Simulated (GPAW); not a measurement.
# ZnS (Wurtzite-2H) (P6_3mc) in GPAW: settings compared

Aim: see how the results for ZnS (Wurtzite-2H) move with the level of theory and the settings. Levels: PBE+D4, PBE, PBEsol. Tasks: relaxation of cell and atoms, single point.

Program: GPAW 26.7.0. These are calculated values, not measurements. Logs are shortened: lines on timing, memory, paths and dates and some standing lists are left out, and cuts for length are marked. The log counts tension as positive stress, the text compression.

## 1. The structure

Symmetry: P6_3mc, No. 186, hexagonal system. Conventional cell: a = 3.811 Å, b = 3.811 Å, c = 6.234 Å, α = 90.00°, β = 90.00°, γ = 120.00°. Zn (site symmetry 3m) has 4 S at 2.31 to 2.40 Å as nearest neighbours. S (site symmetry 3m) is surrounded by 4 Zn at 2.31 to 2.40 Å.

## 2. Relaxation of cell and atoms, PBE+D4

Input file run.py:

```python
from ase import Atoms
from ase.calculators.mixing import SumCalculator
from ase.filters import FrechetCellFilter
from ase.io import write
from ase.optimize import LBFGS
from dftd4.ase import DFTD4
from gpaw import GPAW, PW

atoms = Atoms(['Zn', 'Zn', 'S', 'S'],
              cell=[[3.811, 0.0, 0.0],
                    [-1.9055, 3.3004228138, 0.0],
                    [0.0, 0.0, 6.234]],
              scaled_positions=[[0.6666666667, 0.3333333333, 0.5],
                                [0.3333333333, 0.6666666667, 0.0],
                                [0.6666666667, 0.3333333333, 0.885],
                                [0.3333333333, 0.6666666667, 0.385]],
              pbc=True)

calc = GPAW(mode=PW(600),
            xc='PBE',
            kpts={'size': (6, 6, 3), 'gamma': True},
            occupations={'name': 'fermi-dirac', 'width': 0.05},
            nbands=31,
            convergence={'density': 1e-05, 'energy': 1e-05},
            maxiter=150,
            txt='gpaw.txt')
atoms.calc = SumCalculator([calc, DFTD4(method='pbe')])
opt = LBFGS(FrechetCellFilter(atoms), trajectory='relax.traj', logfile='-')
done = opt.run(fmax=0.02, steps=100)
calc.write('gs.gpw')
write('result.traj', atoms)
print('Converged:', done)
print('Cell:', atoms.cell.cellpar().round(4))
print('Volume:', round(atoms.get_volume(), 4))
print(atoms.get_scaled_positions().round(5))
```

Potentials or basis: GPAW PAW data sets (gpaw-data 1.2.1), pw.

The run is started by

```sh
> OMP_NUM_THREADS=1 python run.py
```

gpaw.txt:

```text
__  _  _
 | _ |_)|_||  |
 |__||  | ||/\| - 26.7.0

Input parameters:
  mode=PW(ecut=600.0),
  convergence={'density': 1e-05, 'energy': 1e-05},
  kpts=MonkhorstPack(size=(6, 6, 3), gamma=True),
  maxiter=150,
  nbands=31,
  occupations=Occupations(name='fermi-dirac', width=0.05),
  xc=XC(name='PBE')

Diagonalizing LCAO Hamiltonian
Converting LCAO to pw mode

            S

            Zn
        S

        Zn

Atoms  # Å, Bohr magnetons
|   | symbol |         x |        y |        z |    initial magnetic moments |
|---|--------|-----------|----------|----------|-----------------------------|
| 0 |     Zn |  1.905500 | 1.100141 | 3.117000 | ( 0.0000,  0.0000,  0.0000) |
| 1 |     Zn | -0.000000 | 2.200282 | 0.000000 | ( 0.0000,  0.0000,  0.0000) |
| 2 |      S |  1.905500 | 1.100141 | 5.517090 | ( 0.0000,  0.0000,  0.0000) |
| 3 |      S | -0.000000 | 2.200282 | 2.400090 | ( 0.0000,  0.0000,  0.0000) |

Unit cell  # Å
| periodic |         x |        y |        z |  lengths |     angles |
|----------|-----------|----------|----------|----------|------------|
|      yes |  3.811000 | 0.000000 | 0.000000 | 3.811000 |  90.000000 |
|      yes | -1.905500 | 3.300423 | 0.000000 | 3.811000 |  90.000000 |
|      yes |  0.000000 | 0.000000 | 6.234000 | 6.234000 | 120.000000 |

Number of symmetries: 6
Symmetry operations  # r_c * U_cc + t_c -> r_c
|   | kind |            matrix            |
|---|------|------------------------------|
| 0 |  σ   |  1, 1, 0,  0,-1, 0,  0, 0, 1 |
| 1 |  E   |  1, 0, 0,  0, 1, 0,  0, 0, 1 |
| 2 |  C3  |  0, 1, 0, -1,-1, 0,  0, 0, 1 |
| 3 |  σ   |  0,-1, 0, -1, 0, 0,  0, 0, 1 |
| 4 |  σ   | -1, 0, 0,  1, 1, 0,  0, 0, 1 |
| 5 |  C3  | -1,-1, 0,  1, 0, 0,  0, 0, 1 |

BZ-sampling:
  Number of BZ points: 108
  Number of IBZ points: 17

  Monkhorst-Pack size: [6, 6, 3]
  Monkhorst-Pack shift: [0.08333333333333333, 0.08333333333333333, 0.0]

K-points  # in reciprocal-cell coordinates
|     |                                coordinates |     weight |
|-----|--------------------------------------------|------------|
|   0 | (  0.00000000,   0.00000000,   0.00000000) | 0.00925926 |
|   1 | (  0.00000000,   0.00000000,   0.33333333) | 0.01851852 |
|   2 | (  0.16666667,   0.00000000,  -0.33333333) | 0.05555556 |
|   3 | (  0.16666667,   0.00000000,   0.00000000) | 0.05555556 |
|   4 | (  0.16666667,   0.00000000,   0.33333333) | 0.05555556 |
|   5 | (  0.33333333,  -0.16666667,   0.00000000) | 0.05555556 |
|   6 | (  0.33333333,  -0.16666667,   0.33333333) | 0.11111111 |
|   7 | (  0.33333333,   0.00000000,  -0.33333333) | 0.05555556 |
|   8 | (  0.33333333,   0.00000000,   0.00000000) | 0.05555556 |
|   9 | (  0.33333333,   0.00000000,   0.33333333) | 0.05555556 |
| ... |                                            |            |
|  16 | (  0.50000000,   0.50000000,   0.33333333) | 0.05555556 |

Plane wave coefficients: 2641
Cutoff: 600.0 eV

Spin-components: 1 (collinear spins)
Bands:           31
Projectors:      22
Spin-degeneracy: 2
Datatype:        complex128
[... 183 lines left out ...]
        Zn

Atoms  # Å, Bohr magnetons
|   | symbol |         x |        y |        z |    initial magnetic moments |
|---|--------|-----------|----------|----------|-----------------------------|
| 0 |     Zn |  1.905816 | 1.100323 | 3.119423 | ( 0.0000,  0.0000,  0.0000) |
| 1 |     Zn | -0.000000 | 2.200647 | 0.004731 | ( 0.0000,  0.0000,  0.0000) |
| 2 |      S |  1.905816 | 1.100323 | 5.508260 | ( 0.0000,  0.0000,  0.0000) |
| 3 |      S | -0.000000 | 2.200647 | 2.393583 | ( 0.0000,  0.0000,  0.0000) |

Unit cell  # Å
| periodic |         x |         y |         z |  lengths |     angles |
|----------|-----------|-----------|-----------|----------|------------|
|      yes |  3.811632 | -0.000000 | -0.000000 | 3.811632 |  90.000000 |
|      yes | -1.905816 |  3.300970 |  0.000000 | 3.811632 |  90.000000 |
|      yes | -0.000000 |  0.000000 |  6.229377 | 6.229377 | 120.000000 |

Number of symmetries: 6
Symmetry operations  # r_c * U_cc + t_c -> r_c
|   | kind |            matrix            |
|---|------|------------------------------|
| 0 |  σ   |  1, 1, 0,  0,-1, 0,  0, 0, 1 |
| 1 |  E   |  1, 0, 0,  0, 1, 0,  0, 0, 1 |
| 2 |  C3  |  0, 1, 0, -1,-1, 0,  0, 0, 1 |
| 3 |  σ   |  0,-1, 0, -1, 0, 0,  0, 0, 1 |
| 4 |  σ   | -1, 0, 0,  1, 1, 0,  0, 0, 1 |
| 5 |  C3  | -1,-1, 0,  1, 0, 0,  0, 0, 1 |

BZ-sampling:
  Number of BZ points: 108
  Number of IBZ points: 17

  Monkhorst-Pack size: [6, 6, 3]
  Monkhorst-Pack shift: [0.08333333333333333, 0.08333333333333333, 0.0]

K-points  # in reciprocal-cell coordinates
|     |                                coordinates |     weight |
|-----|--------------------------------------------|------------|
|   0 | (  0.00000000,   0.00000000,   0.00000000) | 0.00925926 |
|   1 | (  0.00000000,   0.00000000,   0.33333333) | 0.01851852 |
|   2 | (  0.16666667,   0.00000000,  -0.33333333) | 0.05555556 |
|   3 | (  0.16666667,   0.00000000,   0.00000000) | 0.05555556 |
|   4 | (  0.16666667,   0.00000000,   0.33333333) | 0.05555556 |
|   5 | (  0.33333333,  -0.16666667,   0.00000000) | 0.05555556 |
|   6 | (  0.33333333,  -0.16666667,   0.33333333) | 0.11111111 |
|   7 | (  0.33333333,   0.00000000,  -0.33333333) | 0.05555556 |
|   8 | (  0.33333333,   0.00000000,   0.00000000) | 0.05555556 |
|   9 | (  0.33333333,   0.00000000,   0.33333333) | 0.05555556 |
| ... |                                            |            |
|  16 | (  0.50000000,   0.50000000,   0.33333333) | 0.05555556 |

Plane wave coefficients: 2637
Cutoff: 600.0 eV

Spin-components: 1 (collinear spins)
Bands:           31
Projectors:      22
Spin-degeneracy: 2
Datatype:        complex128
[... 154 lines left out ...]
Gap: 2.246 eV
Transition (v -> c):
  (s=0, k=0, n=17, [0.00, 0.00, 0.00]) -> (s=0, k=0, n=18, [0.00, 0.00, 0.00])
No difference between direct/indirect transitions

Stress tensor  # eV/Ang^3
|         x |         y |         z |
|-----------|-----------|-----------|
| -0.018285 | -0.000000 |  0.000000 |
| -0.000000 | -0.018285 |  0.000000 |
|  0.000000 |  0.000000 | -0.007697 |

Forces  # eV/Ang
|        x |        y |        z |
|----------|----------|----------|
|  0.00000 |  0.00000 |  0.28207 |  # Zn   0
| -0.00000 | -0.00000 |  0.28201 |  # Zn   1
|  0.00000 |  0.00000 | -0.28175 |  # S    2
| -0.00000 | -0.00000 | -0.28169 |  # S    3

Diagonalizing LCAO Hamiltonian
Converting LCAO to pw mode

            S

            Zn
        S

        Zn

Atoms  # Å, Bohr magnetons
|   | symbol |         x |        y |        z |    initial magnetic moments |
|---|--------|-----------|----------|----------|-----------------------------|
| 0 |     Zn |  1.907050 | 1.101036 | 3.133877 | ( 0.0000,  0.0000,  0.0000) |
| 1 |     Zn | -0.000000 | 2.202071 | 0.032370 | ( 0.0000,  0.0000,  0.0000) |
| 2 |      S |  1.907050 | 1.101036 | 5.457297 | ( 0.0000,  0.0000,  0.0000) |
| 3 |      S | -0.000000 | 2.202071 | 2.355817 | ( 0.0000,  0.0000,  0.0000) |

Unit cell  # Å
| periodic |         x |         y |         z |  lengths |     angles |
|----------|-----------|-----------|-----------|----------|------------|
|      yes |  3.814099 | -0.000000 | -0.000000 | 3.814099 |  90.000000 |
|      yes | -1.907050 |  3.303107 |  0.000000 | 3.814099 |  90.000000 |
|      yes | -0.000000 |  0.000000 |  6.202995 | 6.202995 | 120.000000 |

Number of symmetries: 2
Symmetry operations  # r_c * U_cc + t_c -> r_c
|   | kind |            matrix            |
|---|------|------------------------------|
| 0 |  E   |  1, 0, 0,  0, 1, 0,  0, 0, 1 |
| 1 |  σ   |  0,-1, 0, -1, 0, 0,  0, 0, 1 |

BZ-sampling:
  Number of BZ points: 108
  Number of IBZ points: 34
[... 1131 lines left out ...]
Stress tensor  # eV/Ang^3
|         x |         y |         z |
|-----------|-----------|-----------|
| -0.017883 | -0.000000 |  0.000000 |
| -0.000000 | -0.017884 | -0.000000 |
|  0.000000 | -0.000000 | -0.018818 |

Forces  # eV/Ang
|        x |        y |        z |
|----------|----------|----------|
| -0.00001 |  0.00000 |  0.00128 |  # Zn   0
|  0.00001 | -0.00000 |  0.00130 |  # Zn   1
| -0.00001 |  0.00000 | -0.00103 |  # S    2
|  0.00001 | -0.00000 | -0.00117 |  # S    3

Interpolating wave functions to new cell

           S

           Zn
        S

        Zn

Atoms  # Å, Bohr magnetons
|   | symbol |        x |        y |        z |    initial magnetic moments |
|---|--------|----------|----------|----------|-----------------------------|
| 0 |     Zn | 1.898399 | 1.096042 | 3.154073 | ( 0.0000,  0.0000,  0.0000) |
| 1 |     Zn | 0.000001 | 2.192083 | 0.034892 | ( 0.0000,  0.0000,  0.0000) |
| 2 |      S | 1.898400 | 1.096041 | 5.486193 | ( 0.0000,  0.0000,  0.0000) |
| 3 |      S | 0.000000 | 2.192083 | 2.366945 | ( 0.0000,  0.0000,  0.0000) |

Unit cell  # Å
| periodic |         x |         y |         z |  lengths |     angles |
|----------|-----------|-----------|-----------|----------|------------|
|      yes |  3.796799 |  0.000000 |  0.000000 | 3.796799 |  90.000001 |
|      yes | -1.898399 |  3.288125 | -0.000000 | 3.796799 |  89.999999 |
|      yes |  0.000000 | -0.000000 |  6.238399 | 6.238399 | 119.999995 |

Number of symmetries: 2
Symmetry operations  # r_c * U_cc + t_c -> r_c
|   | kind |            matrix            |
|---|------|------------------------------|
| 0 |  E   |  1, 0, 0,  0, 1, 0,  0, 0, 1 |
| 1 |  σ   |  0,-1, 0, -1, 0, 0,  0, 0, 1 |

BZ-sampling:
  Number of BZ points: 108
  Number of IBZ points: 34

  Monkhorst-Pack size: [6, 6, 3]
  Monkhorst-Pack shift: [0.08333333333333333, 0.08333333333333333, 0.0]

K-points  # in reciprocal-cell coordinates
|     |                                coordinates |     weight |
|-----|--------------------------------------------|------------|
|   0 | (  0.00000000,   0.00000000,   0.00000000) | 0.00925926 |
|   1 | (  0.00000000,   0.00000000,   0.33333333) | 0.01851852 |
|   2 | (  0.16666667,  -0.16666667,  -0.33333333) | 0.01851852 |
|   3 | (  0.16666667,  -0.16666667,   0.00000000) | 0.01851852 |
|   4 | (  0.16666667,  -0.16666667,   0.33333333) | 0.01851852 |
|   5 | (  0.16666667,   0.00000000,  -0.33333333) | 0.03703704 |
|   6 | (  0.16666667,   0.00000000,   0.00000000) | 0.03703704 |
|   7 | (  0.16666667,   0.00000000,   0.33333333) | 0.03703704 |
|   8 | (  0.16666667,   0.16666667,   0.00000000) | 0.01851852 |
|   9 | (  0.16666667,   0.16666667,   0.33333333) | 0.03703704 |
| ... |                                            |            |
|  33 | (  0.50000000,   0.50000000,   0.33333333) | 0.01851852 |
[... 163 lines left out ...]
Gap: 2.227 eV
Transition (v -> c):
  (s=0, k=0, n=17, [0.00, 0.00, 0.00]) -> (s=0, k=0, n=18, [0.00, 0.00, 0.00])
No difference between direct/indirect transitions

Stress tensor  # eV/Ang^3
|         x |         y |         z |
|-----------|-----------|-----------|
| -0.017286 |  0.000000 | -0.000000 |
|  0.000000 | -0.017286 |  0.000000 |
| -0.000000 |  0.000000 | -0.016793 |

Forces  # eV/Ang
|        x |        y |        z |
|----------|----------|----------|
|  0.00001 | -0.00000 | -0.00282 |  # Zn   0
| -0.00001 |  0.00000 | -0.00280 |  # Zn   1
|  0.00001 | -0.00001 |  0.00310 |  # S    2
| -0.00001 |  0.00001 |  0.00288 |  # S    3

# Writing to gs.gpw (mode='')
```

Run time: 5 min. Hardware: 1 thread of Intel Xeon Platinum 8259CL at 2.50GHz (Skylake/Cascade Lake), shared host; peak memory 0.3 GiB.

What came out:

| Item | Value |
| --- | --- |
| Free energy | -15.0544 eV |
| Relaxed volume | 19.47 Å³/atom |
| Relaxed cell | a = 3.797 Å, b = 3.797 Å, c = 6.238 Å, α = 90.00°, β = 90.00°, γ = 120.00° |
| Space group after relaxing (to 0.05 Å) | P6_3mc (No. 186) |
| Energy gained by relaxing | 5.8 meV/atom |
| Ionic steps | 8 |
| Pressure after relaxing | 0.0 GPa |
| Band gap on the k mesh | 2.23 eV, direct |
| Dispersion energy per atom | -0.310 eV |

The path:
| step | energy change (eV) | largest force (eV/Å) | pressure (GPa) | volume (Å³) |
| --- | --- | --- | --- | --- |
| 1 | 0.0000 | 0.3320 | -0.31 | 78.41 |
| 2 | -0.0064 | 0.2847 | -0.33 | 78.38 |
| 3 | -0.0213 | 0.0474 | -0.22 | 78.15 |
| 4 | -0.0219 | 0.0161 | -0.23 | 78.16 |
| 5 | -0.0221 | 0.0143 | -0.21 | 78.13 |
| 6 | -0.0230 | 0.0047 | 0.19 | 77.72 |
| 7 | -0.0230 | 0.0049 | 0.18 | 77.73 |
| 8 | -0.0233 | 0.0008 | 0.02 | 77.88 |

Final structure:
```yaml
crystal:
  lattice:
    - [3.79680, 0.00000, 0.00000]
    - [-1.89840, 3.28812, 0.00000]
    - [0.00000, 0.00000, 6.23840]
  atoms:
    - { symbol: Zn, position: [0.66667, 0.33333, 0.50559] }
    - { symbol: Zn, position: [0.33333, 0.66667, 0.00559] }
    - { symbol: S, position: [0.66667, 0.33333, 0.87942] }
    - { symbol: S, position: [0.33333, 0.66667, 0.37942] }
```

Caveat: the real-space grid changes only in steps as the cell moves. A hybrid or GW would open this gap; PBE tends to underestimate it.

(Part 1 of 3 ends here.)
